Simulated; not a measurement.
# CsHgBr$_{3}$: strain energy, fitted

CsHgBr$_{3}$, Pm-3m, a = 5.534 Å. The structure is a COD entry; whether it is the stable form wasn't checked. The program: PBEsol, PAW, 420 eV, Γ-centred 6×6×6 mesh on 5 atoms, Gaussian smearing 0.10 eV; no spin polarisation. Series: equal strain along all axes, cell held, atoms fixed by symmetry; x is the strain in per cent. y is the free energy over the unstrained cell, V0 = 33.895 Å³/atom.

| x (%) | y (meV/atom) |
| --- | --- |
| -3.0 | ? |
| -2.0 | 11.80 |
| -1.0 | 2.78 |
| 0.0 | 0.00 |
| 1.0 | 2.71 |
| 2.0 | 10.24 |
| 3.0 | 21.98 |

Problem. Fit y = c2 x² + c3 x³ to the other rows, turn c2 into a modulus, and predict the missing energy.

Solution. Least squares on the rows shown. y = 2.7484 x² − 0.10123 x³. In eV per unit strain² c2 is 27.48; the stiffness is B for this strain (E = 9/2 B V0 ε², shape held): 2 × 27.48 × 160.2 / (9 × 33.895) = 29 GPa. The unstrained cell keeps some stress along the strain, worth a slope of 0.08 meV/atom per %, which the form leaves out. At x = -3.0 the fit asked for gives 27.47 meV/atom. The run gave 27.87 meV/atom, so the fit is 0.40 meV/atom too low, 1.4 % of the span of the series, against an rms of 0.05 meV/atom on the fitted rows. The row lies outside the fitted range. With a term in x⁴ added, a fit to the same known rows predicts 27.23 meV/atom, further off still.

Spin–orbit coupling is left out, which can shift energies with elements as heavy as these.

Symmetry holds off the tilts and polar distortions that many cubic perovskites undergo.

Cost: 7 of the runs behind this (PBEsol single point; inputs of 5 atoms) needed 5.5 to 6.3 s of wall time each (median 5.9 s), on one thread of Arm Neoverse V1 or Intel Xeon Platinum 8175M (Skylake/Cascade Lake). Launch command: `dft run input.yaml --threads 1 --pin off --max-ram 2560MiB --backend cpu --events-out ev --progress --plain --runs-dir out`. The hosts were shared with other jobs. The program was a development build.
